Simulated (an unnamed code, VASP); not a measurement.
## One calculation of BaO2, two programs

```
CELL_PARAMETERS angstrom
-1.90080 1.90080 3.38930
1.90080 -1.90080 3.38930
1.90080 1.90080 -3.38930
ATOMIC_POSITIONS crystal
Ba 0.00000 0.00000 0.00000
O 0.39070 0.39070 0.00000
O 0.60930 0.60930 0.00000
```

Alike in both runs: task single point; functional r2SCAN; k mesh 6 × 6 × 6; occupations gaussian, width 0.1 eV; no spin polarisation.

```csv
,VASP,unnamed code
version,VASP 6.6.1,unnamed code
potentials or method,"VASP PAW PBE potentials, release 64 (Ba_sv, O)","scalar-relativistic, plane waves, PAW"
plane-wave cutoff (eV),520,500
valence electrons in the cell,22,22
```

|  | VASP | unnamed code | unnamed code less VASP |
| --- | --- | --- | --- |
| gap on the k mesh at the Fermi level (eV) | 2.59 | 2.69 | +0.094 |
| least direct gap on the mesh (eV) | 2.59 | 2.69 | +0.094 |
| pressure (GPa) | 3.4 | 1.1 | -2.29 |
| largest component of the traceless stress (GPa) | 1.25 | 0.38 | -0.876 |
| rms of the force components (eV/Å) | 0.084 | 0.061 | -0.0229 |

Atom by atom the forces differ by 0.145 eV/Å (rms over components).

Caveats: the PAW data sets were made with another functional, which shifts forces and pressure a little (VASP); spin-orbit coupling is left out, which moves the levels of the heavy elements. A k mesh can miss the band edges. r2SCAN opens gaps a little over a GGA but as a rule still falls short of measured ones.
